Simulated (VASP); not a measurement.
Crystal: Ba2HN.

```
Ba H N
1.0
     2.01300    1.16221    6.83100
    -2.01300    1.16221    6.83100
     0.00000   -2.32441    6.83100
Ba H N
2 1 1
Direct
  0.24004 0.24004 0.24004
  0.75996 0.75996 0.75996
  0.00000 0.00000 0.00000
  0.50000 0.50000 0.50000
```

Base run:

```yaml
Program: VASP 6.6.1
Functional: LDA
Potentials_or_basis: VASP PAW LDA potentials, release 64 (Ba_sv, H, N)
Cutoff: 520 eV
k_mesh: 5 × 5 × 5
Occupations: gaussian, width 0.01 eV
Spin: no spin polarisation
```

Its results: band gap on the k mesh 1.17 eV, indirect (least direct gap 1.26 eV); pressure -2.2 GPa; largest force 0.150 eV/Å.

**Question.** The run is repeated on the same cell with these changes: k mesh from 5 × 5 × 5 to 4 × 4 × 4; further incar settings from ALGO = Fast; EDIFF = 1e-06; NBANDS = 21 to ALGO = Normal; EDIFF = 1e-07; NBANDS = 21. What comes out?

**Answer.** Band gap on the k mesh 0.90 eV, indirect (least direct gap 1.26 eV); pressure -2.1 GPa; largest force 0.137 eV/Å.

Caveats: some runs use coarse meshes; spin-orbit coupling is left out, which moves the levels of the heavy elements; an odd mesh through Γ misses points on the zone boundary, where band edges often lie (some runs).

Of two timed runs behind this (LDA single point; inputs of 4 atoms), the shorter needed 52 s of wall time and the longer 1.9 min, on one MPI rank of Intel Xeon Platinum 8488C (Sapphire Rapids). Launch command: `mpirun -np 1 vasp_std > vasp.out`. The hosts were shared with other jobs, which can slow a run.
